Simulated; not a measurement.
Input and command of a calculation (plane waves; scalar-relativistic PAW potentials unless the input names others):

```yaml
crystal:
  lattice:
    - [0.0, 2.5716524213, 2.6102272076]
    - [2.5716524213, 0.0, 2.6102272076]
    - [2.5716524213, 2.5716524213, 0.0]
  atoms:
    - { symbol: Sn, position: [0.0, 0.0, 0.0] }
    - { symbol: O, position: [0.25, 0.25, 0.25] }
    - { symbol: O, position: [0.75, 0.75, 0.75] }
basis:
  ecutwfc: 420
kpoints:
  mp_grid: { grid: [16, 16, 16] }
hamiltonian:
  xc: pbe
scf:
  occupations: { method: gaussian, width: 0.15 }
  mixing: { algorithm: broyden, beta: 1.0, ndim: 1, preconditioner: none }
  max_iter: 50
output:
  forces: true
  eigenvalues: true
  stress: true
```

```bash
dft run input.yaml --threads 1 --pin off --max-ram 2560MiB --backend cpu --events-out ev --progress --plain --runs-dir out
```

Abridged log:
```
Basis set: ecut = 420 eV, 661 PW (Γ), exchange–correlation on 50×50×50 points (8 copies of the dense FFT grid, shifted against one another)
Bands: 17, of which v1, the nominal top of the filled ones, is band 13 counted from 1 (12 counted from 0)
Symmetry: 16 space group operations
k-points: 349 of 4096
SCF iter   1: F=—  HF=-7158.218882 eV  |F-HF|=—  |Δ(HF+E_count)|=         —  Δρ=4.75e-3  dr2=7.60e-3  ethr=1.77e-3  ⟨swp⟩=5.0  Hψ=28249  notcnv=0
SCF iter   2: F=—  HF=-7158.226510 eV  |F-HF|=—  |Δ(HF+E_count)|=   7.63e-3  Δρ=1.02e-2  dr2=3.09e-2  ethr=2.92e-5  ⟨swp⟩=2.1  Hψ=14446  notcnv=0  κ⁻¹=1.0e0(r=1)
SCF iter   3: F=—  HF=-7158.217228 eV  |F-HF|=—  |Δ(HF+E_count)|=   9.28e-3  Δρ=3.40e-4  dr2=2.54e-5  ethr=2.92e-5  ⟨swp⟩=3.0  Hψ=11259  notcnv=0  κ⁻¹=1.0e0(r=1)
SCF iter   4: F=—  HF=-7158.217229 eV  |F-HF|=—  |Δ(HF+E_count)|=   7.51e-7  Δρ=1.44e-4  dr2=5.99e-6  ethr=9.76e-8  ⟨swp⟩=2.0  Hψ=10474  notcnv=0  κ⁻¹=1.0e0(r=1)
SCF iter   5: F=—  HF=-7158.217227 eV  |F-HF|=—  |Δ(HF+E_count)|=   1.55e-6  Δρ=1.55e-4  dr2=7.50e-6  ethr=2.31e-8  ⟨swp⟩=2.0  Hψ=10470  notcnv=0  κ⁻¹=1.0e0(r=1)
SCF iter   6: F=—  HF=-7158.217226 eV  |F-HF|=—  |Δ(HF+E_count)|=   1.20e-6  Δρ=1.35e-4  dr2=4.27e-6  ethr=2.31e-8  ⟨swp⟩=2.0  Hψ=8728  notcnv=0  κ⁻¹=1.0e0(r=1)
SCF iter   7: F=—  HF=-7158.217225 eV  |F-HF|=—  |Δ(HF+E_count)|=   1.13e-6  Δρ=3.33e-5  dr2=3.34e-7  ethr=1.64e-8  ⟨swp⟩=2.0  Hψ=10470  notcnv=0  κ⁻¹=1.0e0(r=1)
SCF iter   8: F=—  HF=-7158.217225 eV  |F-HF|=—  |Δ(HF+E_count)|=   5.63e-8  Δρ=4.62e-5  dr2=7.39e-7  ethr=3.85e-10  ⟨swp⟩=6.0  Hψ=28632  notcnv=0  κ⁻¹=1.0e0(r=1)
SCF iter   9: F=—  HF=-7158.217225 eV  |F-HF|=—  |Δ(HF+E_count)|=   2.51e-7  Δρ=2.42e-5  dr2=1.34e-7  ethr=1.28e-9  ⟨swp⟩=2.0  Hψ=10473  notcnv=0  κ⁻¹=1.0e0(r=1)
SCF iter  10: F=-7158.217225 eV  HF=-7158.217225 eV  |F-HF|=3.11e-8  |Δ(HF+E_count)|=   2.77e-8  Δρ=1.02e-5  dr2=2.46e-8  ethr=3.85e-10  ⟨swp⟩=4.7  Hψ=19756  notcnv=0
SCF 1 converged in 10 iterations: F = -7158.217225 eV  dr2 = 2.46e-8
SCF converged after 10 iterations
Stability not checked: this state was not tested for a lower state beside it, because the mixer in use, unlike msr1, does not test its closes by its own steps (another_mixer; see scf.mixing.algorithm and scf.lower_state_search)
Free energy (F): -7158.217225 eV
Harris-Foulkes:  -7158.217225 eV  (|F-HF|=3.11e-8)
Internal energy: -7158.216605 eV  (E = F + TS)
E sigma→0 (E₀):  -7158.216915 eV
Entropy (-TS):   -0.000620 eV (-0.207 meV/atom)
Fermi energy:    10.910637 eV
--- Forces (eV/Å), atoms counted from 1 ---
  atom   1  Sn     0.00000000     0.00000000     0.00000000
  atom   2  O      0.00000000     0.00000000     0.00000000
  atom   3  O      0.00000000     0.00000000     0.00000000
--- Stress (GPa, compression-positive) ---
       -0.591965       0.000000       0.000000
        0.000000      -0.591965       0.000000
        0.000000       0.000000      -6.727276
  P = ⅓ Tr σ = -2.6371 GPa (-26.371 kbar)
```

One setting here is unusual or wrong in general: mixing far too strong (scf.mixing: not typed → {"algorithm": "broyden", "beta": 1.0, "ndim": 1, "preconditioner": "none"}). For this cell it did little harm to the result: the run converged in 10 SCF iterations (reference: 6) with an energy at zero smearing within 0.01 meV/atom of the reference's, pressure -2.64 GPa, largest force 0.000 eV/Å, no gap on the mesh. A reference run from the same start on usual settings converged with pressure -2.64 GPa, largest force 0.000 eV/Å, no gap on the mesh.

Time: 14 s on 1 thread of Intel(R) Xeon(R) Platinum 8259CL CPU @ 2.50GHz (Skylake/Cascade Lake) (shared host), peak memory 0.49 GiB.